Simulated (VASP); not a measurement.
The system is La2Bi2S4OF.

```
La Bi S O F
1.0
     4.10958    0.00000    0.00000
     0.00000    4.10958    0.00000
     0.00000    0.00000   13.15014
La Bi S O F
2 2 4 1 1
Direct
  0.50000 0.00000 0.10603
  0.00000 0.50000 0.89397
  0.50000 0.00000 0.61649
  0.00000 0.50000 0.38351
  0.50000 0.00000 0.37811
  0.00000 0.50000 0.62189
  0.50000 0.00000 0.81665
  0.00000 0.50000 0.18335
  0.50000 0.50000 0.00000
  0.00000 0.00000 0.00000
```

The cell comes from a database or a generator and needn't be the stable form of this composition.

* Program: VASP 6.6.1
* Task: relaxation of cell and atoms
* Functional: PBE
* Dispersion: D3(BJ)
* Potentials or basis: VASP PAW PBE potentials, release 64 (La, Bi_d, S, O, F)
* Cutoff: 600 eV
* k mesh: 8 × 8 × 2
* Occupations: gaussian, width 0.03 eV
* Spin: no spin polarisation

At the start: pressure -2.4 GPa; volume 22.21 Å³/atom.

Where does the relaxation end?

Over 19 steps the energy falls by 6.2 meV/atom and the volume is 21.55 Å³/atom (-3.0 %); space group P-4m2 (No. 115, to 0.05 Å).

The path:
| step | energy change (eV) | largest force (eV/Å) | pressure (GPa) | volume (Å³) |
| --- | --- | --- | --- | --- |
| 1 | 0.0000 | 0.1381 | -2.35 | 222.09 |
| 2 | -0.0283 | 0.3752 | 1.81 | 211.78 |
| 3 | -0.0504 | 0.2359 | 0.06 | 215.78 |
| 4 | -0.0556 | 0.1139 | 0.03 | 215.59 |
| 5 | -0.0567 | 0.1471 | 0.02 | 215.46 |
| 6 | -0.0589 | 0.0641 | -0.01 | 215.46 |
| 7 | -0.0594 | 0.0974 | -0.02 | 215.46 |
| 8 | -0.0608 | 0.0643 | 0.01 | 215.36 |
| 9 | -0.0618 | 0.0276 | 0.06 | 215.20 |
| 10 | -0.0618 | 0.0299 | 0.07 | 215.18 |
| 11 | -0.0619 | 0.0282 | -0.11 | 215.63 |
| 12 | -0.0619 | 0.0283 | -0.08 | 215.48 |
| 13 | -0.0619 | 0.0284 | -0.05 | 215.43 |
| 14 | -0.0621 | 0.0204 | 0.00 | 215.39 |
| 15 | -0.0621 | 0.0140 | 0.03 | 215.33 |
| 16 | -0.0623 | 0.0168 | -0.01 | 215.49 |
| 17 | -0.0623 | 0.0171 | -0.01 | 215.52 |
| 18 | -0.0623 | 0.0188 | -0.03 | 215.57 |
| 19 | -0.0623 | 0.0081 | 0.01 | 215.52 |

Final structure:
```
La Bi S O F
1.0
     4.05155    0.00000    0.00000
     0.00000    4.05155    0.00000
     0.00000    0.00000   13.12941
La Bi S O F
2 2 4 1 1
Direct
  0.50000 0.00000 0.10764
  0.00000 0.50000 0.89236
  0.50000 0.00000 0.61430
  0.00000 0.50000 0.38570
  0.50000 0.00000 0.38078
  0.00000 0.50000 0.61922
  0.50000 0.00000 0.81377
  0.00000 0.50000 0.18623
  0.50000 0.50000 0.00000
  0.00000 0.00000 0.00000
```

Caveat: an odd number of electrons without spin polarisation forces a metal; a magnetic or distorted state may lie lower; pairwise dispersion overbinds metals, which lowers pressure and volume.

The PBE+D3(BJ) cell relaxation behind this (10 atoms in its input) took 25 min on 4 MPI ranks of Intel Xeon Platinum 8559C (Emerald Rapids). The command was `mpirun -np 4 vasp_std > vasp.out`. The host was shared with other jobs.
